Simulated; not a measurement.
# Two runs on ThSi2

The cell comes from COD entry 4124656, which wasn't checked; take it as a given geometry.

First run: DFT, r2SCAN, all-electron LAPW, scalar-relativistic.

Command: `dft run input.yaml --threads 1 --pin off --max-ram 3072MiB --backend cpu --events-out ev --progress --plain --runs-dir out` The run took 87 s on 1 thread of Intel(R) Xeon(R) 6975P-C (Granite Rapids) (shared host).

```yaml
crystal:
  lattice:
    - [3.985, 0.0, 0.0]
    - [-1.9925, 3.4511112341, 0.0]
    - [0.0, 0.0, 4.22]
  atoms:
    - { symbol: Th, position: [0.0, 0.0, 0.0] }
    - { symbol: Si, position: [0.3333333333, 0.6666666667, 0.5] }
    - { symbol: Si, position: [0.6666666667, 0.3333333333, 0.5] }
kpoints:
  mp_grid: { grid: [10, 10, 8] }
scf:
  occupations: { method: fermi_dirac, width: 0.05 }
hamiltonian:
  xc: r2scan
  pseudopotentials: { kind: all_electron, lapw: { basis_error: 0.001 } }
output:
  forces: true
  stress: true
relax:
  f_tol: 0.005
  max_steps: 80
  cell: {}
```

Result: converged; relaxed volume 20.415 Å³/atom; 38 SCF iterations in all.

No spin–orbit coupling, which matters for the heavy atoms here.

A second run of a changed input logged this at its end:

```
Error: inconsistent input (scf.n_extra_bands, scf.occupations.method): n_bands = 34 leaves no empty band above the 34 bands per channel that the deck's 68 electrons occupy, and the occupations search for the Fermi level (a smearing at a finite width, or tetrahedra): a level found among occupied bands alone can fill a metal as an insulator; raise scf.n_extra_bands until at least 35 bands are solved (omitted, it auto-derives to 43) (see scf.n_extra_bands in the input reference)
```

Task: What was wrong with the input?

Result: Too few bands, by this change (others could give a like log):
```diff
@@ -11,5 +11,7 @@
   mp_grid: { grid: [10, 10, 8] }
 scf:
-  occupations: { method: fermi_dirac, width: 0.05 }
+  occupations: { method: fermi_dirac, width: 0.3 }
+  n_extra_bands: 0
+  max_iter: 100
 hamiltonian:
   xc: r2scan
@@ -21,4 +23,3 @@
   f_tol: 0.005
   max_steps: 80
-  cell: {}
```
